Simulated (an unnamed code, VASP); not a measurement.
## One calculation of NbC (Niobocarbide), two programs

```
Nb C
1.0
     0.00000    2.23455    2.23455
     2.23455    0.00000    2.23455
     2.23455    2.23455    0.00000
Nb C
1 1
Cartesian
  0.0000 0.0000 0.0000
  2.2346 2.2346 2.2346
```

Alike in both runs: functional PBEsol; k mesh 10 × 10 × 10; occupations fermi-dirac, width 0.05 eV; no spin polarisation.

```csv
,VASP,unnamed code
version,VASP 6.6.1,unnamed code
potentials or method,"VASP PAW PBE potentials, release 64 (Nb_sv, C)",unnamed-code PAW
plane-wave cutoff (eV),520,420
valence electrons in the cell,17,17
task,single point,band structure
```

VASP gave:

| Property | Result |
| --- | --- |
| gap on the k mesh at the Fermi level (eV) | none |
| pressure (GPa) | -4.5 |

**Question.** Which values does the unnamed code return?

**Answer.** gap on the k mesh at the Fermi level (eV): none; pressure (GPa): -4.1.

A gap of «none» marks a metal or a gap that the smearing closes.

Caveats: the PAW data sets were made with another functional, which shifts forces and pressure a little (VASP); the PAW data sets come from PBE, with cores solved anew for the run's functional, which leaves a small shift of forces and pressure (unnamed code).

How long it took:

|  | VASP | unnamed code |
| --- | --- | --- |
| wall time | not given | 1 s |
| run on | 1 core | 2 threads |
| processor | Intel Xeon Platinum 8259CL (Skylake/Cascade Lake) | Arm Neoverse V2 |
| launch command | `mpirun -np 1 vasp_std > vasp.out` | `dft run input.yaml --threads 2 --pin off --max-ram 5632MiB --backend cpu --events-out ev --progress --plain --runs-dir out` |

Each run was timed once on a host shared with other jobs, which can slow it. A run may also have computed things that aren't shown. The unnamed code was a development build.
